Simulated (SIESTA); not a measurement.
The system is BiO.

```xyz
2
Lattice="1.9999 1.1546 3.1223 -1.9999 1.1546 3.1223 0.0000 -2.3093 3.1223" Properties=species:S:1:pos:R:3 pbc="T T T"
Bi    0.0000    0.0000    0.0681
O     0.0000    0.0000    2.5078
```

The cell comes from a database or a generator and needn't be the stable form of this composition.

Base run:

* Program: SIESTA 5.4.2
* Functional: optB88-vdW
* Potentials or basis: PseudoDojo 0.4 standard (PBE files)
* Basis: DZP (energy shift 0.003 Ry; two zetas on semicore shells)
* Grid cutoff: 800 Ry
* Energy shift: 0.003 Ry
* k mesh: 8 × 8 × 8
* Occupations: fermi-dirac, width 0.05 eV
* Spin: no spin polarisation

Its results: band gap on the k mesh none (metal or under the smearing width); pressure 2.5 GPa; largest force 0.010 eV/Å.

Task: After a change of settings the same cell gave: band gap on the k mesh none (metal or under the smearing width); pressure 0.2 GPa; largest force 0.024 eV/Å. Which change was it?
A. functional from optB88-vdW to VV10
B. functional from optB88-vdW to PBEsol; potentials or basis from PseudoDojo 0.4 standard (PBE files) to PseudoDojo 0.4 standard (PBEsol files)
C. functional from optB88-vdW to vdW-DF
D. functional from optB88-vdW to vdW-DF-cx

Result: D.

Caveats: the potentials were made for another functional, which shifts forces and pressure; spin-orbit coupling is left out, which moves the levels of the heavy elements; the basis of atomic orbitals isn't converged, which shifts pressures, moduli and gaps; an odd number of electrons without spin polarisation forces a metal; a magnetic or distorted state may lie lower.

Runs at the PBE level aren't shown here.

Time and hardware: 7 timed runs behind this (inputs of 2 atoms) took 33 to 59 s of wall time each (median 48 s), on one thread of Intel Xeon 6975P-C (Granite Rapids) or Intel Xeon Platinum 8488C (Sapphire Rapids). Among them: PBEsol band structure, 33 s; VV10 single point, 44 s; vdW-DF single point, 48 s; vdW-DF-cx single point, 48 s; optB88-vdW single point, 59 s. Launch command of the longest: `siesta BiO.fdf > BiO.out 2>&1`. Each time covers all that its run computed. The hosts were shared with other jobs, which can slow a run.
